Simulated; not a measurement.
PbO (Litharge):

```xyz
4
Lattice="3.9900 0.0000 0.0000 0.0000 3.9900 0.0000 0.0000 0.0000 5.0100" Properties=species:S:1:pos:R:3 pbc="T T T"
Pb    1.9950    0.0000    3.8076
Pb    0.0000    1.9950    1.2024
O     1.9950    1.9950    0.0000
O     0.0000    0.0000    0.0000
```

| Quantity | Value |
| --- | --- |
| Program | unnamed code |
| Task | relaxation of cell and atoms |
| Functional | HSE06 |
| Potentials or basis | built-in PAW |
| Cutoff | 420 eV (not typed: the program's choice for these potentials) |
| k mesh | 4 × 4 × 4 |
| Occupations | fermi-dirac, width 0.05 eV |
| Spin | no spin polarisation |

At the start: volume 19.94 Å³/atom.

Question: Where does the relaxation end?

Answer: It ends after 12 steps and the volume is 22.25 Å³/atom (+11.6 %); space group P4/nmm (No. 129, to 0.05 Å).

Step by step:
| step | energy change (eV) | largest force (eV/Å) | volume (Å³) |
| --- | --- | --- | --- |
| 1 | 0.0000 | 0.6482 | 79.76 |
| 2 | -0.0374 | 0.0066 | 82.64 |
| 3 | -0.0437 | 0.0460 | 84.25 |
| 4 | -0.0460 | 0.0062 | 84.88 |
| 5 | -0.0608 | 0.0041 | 84.88 |
| 6 | -0.0627 | 0.0036 | 86.43 |
| 7 | -0.0619 | 0.0088 | 87.86 |
| 8 | -0.0618 | 0.0014 | 87.95 |
| 9 | -0.0677 | 0.0024 | 87.95 |
| 10 | -0.0670 | 0.0122 | 88.88 |
| 11 | -0.0668 | 0.0010 | 89.02 |
| 12 | -0.0684 | 0.0013 | 89.02 |

Final structure:
```xyz
4
Lattice="3.9807 0.0000 0.0000 0.0000 3.9807 0.0000 0.0000 0.0000 5.6176" Properties=species:S:1:pos:R:3 pbc="T T T"
Pb    1.9904    0.0000    4.4373
Pb    0.0000    1.9904    1.1803
O     1.9904    1.9904    0.0000
O     0.0000    0.0000    0.0000
```

Caveat: the plane-wave basis is chosen anew once the cell has moved, so the energies of steps on either side of that aren't comparable; the PAW data sets come from PBE, with cores solved anew for the run's functional, which leaves a small shift of forces and pressure.

Time and hardware: a run of the HSE06 cell relaxation behind this (4 atoms in its input) took 2.9 min of wall time on one NVIDIA H100 GPU, with 2 threads of AMD EPYC 7R13 (Zen 3). The host was shared, so the time is rough. The program was a development build.
